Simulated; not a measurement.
Space group Pm-3m (No. 221). a = 3.258 Å, b = 3.258 Å, c = 3.258 Å, α = 90.00°, β = 90.00°, γ = 90.00°
```csv
atom,site,symmetry,x,y,z
Mg,1b,m-3m,0.5000,0.5000,0.5000
Au,1a,m-3m,0.0000,0.0000,0.0000
```

Equation of state of this MgAu structure (not necessarily the ground state), with shape and atoms relaxed at each volume where symmetry leaves them free. It has no gap at any of these volumes. All numbers below come from an electronic-structure code, DFT PBEsol, scalar-relativistic, plane waves, PAW.

Settings: cutoff 420 eV, Γ-centred mesh 14×14×14 on the computed 2-atom cell, Gaussian smearing of 0.10 eV; no spin polarisation.

| V (Å³/atom) | E − E(largest V) (meV/atom) | P (GPa) |
| --- | --- | --- |
| 15.216 | 51.68 | 16.22 |
| 15.735 | 7.82 | 11.05 |
| 16.253 | -20.70 | 6.72 |
| 16.772 | -36.39 | 3.09 |
| 17.291 | -41.31 | 0.04 |
| 17.810 | -37.17 | -2.53 |
| 18.328 | -25.41 | -4.67 |
| 19.020 | 0.00 | -7.01 |

Task: Fit a third-order Birch–Murnaghan equation to E(V).

Result: V0 = 17.30 Å³/atom, B0 = 93 GPa, B0' = 4.8.

Spin-orbit coupling is left out, which matters for the bands of heavy elements.

Wall time of the runs with 2 atoms in the input, where recorded: PBEsol single point (7 runs), 4.3 to 5.7 s each; PBEsol cell relaxation, 14 s. They ran on one thread of Arm Neoverse V1. This isn't a like-for-like benchmark. The hosts were shared, so the times are rough. The program was a development build.
